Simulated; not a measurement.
# Al2Cu: squeezing one contact

One table from this session's results is given with a row withheld; the runs are named, their logs left out.

Method: DFT r²SCAN, with the methods named in each step.

3 further runs of the same task are left out: 3 that didn't finish.

### The structure to begin with

The structure is tetragonal, space group I4/mmm (No. 139). The conventional cell has a = 4.061 Å, b = 4.061 Å, c = 5.702 Å, α = 90.00°, β = 90.00°, γ = 90.00°. Al (site symmetry -4m2) is surrounded by 4 Cu at 2.48 Å and 6 Al at 2.85 to 2.87 Å. Cu (site symmetry 4/mmm) is surrounded by 8 Al at 2.48 Å.

Coordinates:

```cif
data_structure
_symmetry_space_group_name_H-M 'I4/mmm'
_symmetry_Int_Tables_number 139
_cell_length_a 4.0607
_cell_length_b 4.0607
_cell_length_c 5.7022
_cell_angle_alpha 90.000
_cell_angle_beta 90.000
_cell_angle_gamma 90.000
_cell_volume 94.02
loop_
_atom_site_label
_atom_site_type_symbol
_atom_site_symmetry_multiplicity
_atom_site_Wyckoff_symbol
_atom_site_fract_x
_atom_site_fract_y
_atom_site_fract_z
_atom_site_occupancy
Al1 Al 4 d 0.00000 0.50000 0.25000 1
Cu1 Cu 2 b 0.00000 0.00000 0.50000 1
```

The file gives the conventional cell by its symmetry; the runs use the cell typed in the input.

Atoms are numbered in the order of the input: Al1, Al2, Cu3.

Set-up of the first run:

input.yaml reads:

```yaml
crystal:
  lattice:
    - [-2.0303375, 2.0303375, 2.851094]
    - [2.0303375, -2.0303375, 2.851094]
    - [2.0303375, 2.0303375, -2.851094]
  atoms:
    - { symbol: Al, position: [0.75, 0.25, 0.5] }
    - { symbol: Al, position: [0.25, 0.75, 0.5] }
    - { symbol: Cu, position: [0.5, 0.5, 0.0] }
kpoints:
  mp_grid: { grid: [10, 10, 10] }
scf:
  occupations: { method: fermi_dirac, width: 0.05 }
hamiltonian:
  xc: r2scan
  pseudopotentials: { kind: all_electron, lapw: { basis_error: 0.001 } }
output:
  forces: true
  stress: true
  eigenvalues: true
  populations: true
```

On the command line:

```console
$ dft run input.yaml --threads 1 --pin off --max-ram 3072MiB --backend cpu --events-out ev --progress --plain --runs-dir out
```

Steps of the session up to this table: The bond as given, LAPW; Shortest bond scaled by 1, crystal datasets; Shortest bond scaled by 0.94, LAPW; Shortest bond scaled by 0.94, crystal datasets; Shortest bond scaled by 0.88, LAPW; Shortest bond scaled by 0.76, LAPW.

One of the session's tables, all rows but one given; the rest of the session is left out.

```
              method  length (Å)  force along the bond (eV/Å)  pressure (GPa)  largest force (eV/Å)
                LAPW       1.885                        8.182           14.60                 8.184
                LAPW       2.183                        2.432            3.25                 2.486
                LAPW       2.332                        0.979            1.03                 1.021
                LAPW       2.481                        0.000            0.38                 0.000
                 PAW       1.439                       37.318           63.60                37.432
                 PAW       1.885                        8.161           14.51                 8.165
                 PAW       2.183                        2.433            3.20                 2.485
                 PAW       2.332                        0.979            0.99                 1.021
                 PAW       2.481                        0.000            0.34                 0.000
PAW (level accurate)       1.439                       38.760           66.17                38.865
    crystal datasets       2.332                            ?               ?                     ?
    crystal datasets       2.481                        0.000            0.38                 0.000
```

**Question.** Estimate the row for crystal datasets, 2.332.

As computed: force along the bond (eV/Å): 0.979; pressure (GPa): 1.02; largest force (eV/Å): 1.021.

Limits of these values: Rows by PAW come from runs of the same series that aren't printed here. Warnings in the runs' records: crystal datasets made, printed levels off.

Timing: 12 timed runs behind this (inputs of 3 atoms) needed 7 s to 3.1 min of wall time each (median 30 s), on one thread of Intel Xeon 6975P-C (Granite Rapids). The hosts were shared, and the program was a development build.
